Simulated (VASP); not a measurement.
**CuO (Tenorite): single point with PBE**

Crystal: CuO (Tenorite).

```
Cu O
1.0
     2.34185   -1.71130    0.00000
     2.34185    1.71130    0.00000
    -0.85003    0.00000    5.05787
Cu O
2 2
Direct
  0.50000 0.00000 0.50000
  0.00000 0.50000 0.00000
  0.41840 0.58160 0.75000
  0.58160 0.41840 0.25000
```

| Quantity | Value |
| --- | --- |
| Program | VASP 6.6.1 |
| Task | single point |
| Functional | PBE |
| Potentials or basis | VASP PAW PBE potentials, release 64 (Cu, O) |
| Cutoff | 520 eV |
| k mesh | 10 × 10 × 5 |
| Occupations | fermi-dirac, width 0.05 eV |
| Spin | no spin polarisation |
| Further INCAR settings | ALGO = Normal; EDIFF = 1e-07; NBANDS = 25 |

```
Pressure               : 6.4 GPa
Largest force          : 0.219 eV/Å
Band gap on the k mesh : none (metal or under the smearing width)
```

Forces in eV/Å, atoms in the order of the input:
```
Cu   0.000  0.000  0.000
Cu   0.000  0.000  0.000
O    0.000 -0.219  0.000
O    0.000  0.219  0.000
```

Stress tensor (GPa, compression positive):
```
 6.27  0.00 -1.22
 0.00  7.23  0.00
-1.22  0.00  5.66
```

Levels at points of the mesh, in eV from the Fermi level:
| k point | band 13 | band 14 | band 15 | band 16 | band 17 | band 18 | band 19 | band 20 | band 21 | band 22 |
| --- | --- | --- | --- | --- | --- | --- | --- | --- | --- | --- |
| (0.00, 0.00, 0.00) | -2.40 | -2.23 | -2.17 | -1.67 | 0.21 | 0.94 | 1.73 | 6.05 | 8.17 | 13.39 |
| (0.50, 0.00, 0.00) | -2.06 | -1.61 | -1.51 | -1.42 | 0.01 | 0.26 | 4.88 | 6.33 | 6.97 | 11.13 |
| (0.50, 0.50, 0.00) | -2.15 | -2.13 | -1.67 | -1.23 | -0.66 | 1.07 | 3.36 | 7.12 | 8.53 | 10.05 |

It took 54 s on 1 thread of Intel(R) Xeon(R) 6975P-C (Granite Rapids), on a shared host, peak memory 0.24 GiB.

Caveat: the run has no spin polarisation; semilocal functionals often make such compounds metallic where correlation or magnetic order opens a gap, which also shifts bond lengths. With open d or f shells a metallic result of PBE can be an artefact of self-interaction; +U or a hybrid may open a gap.
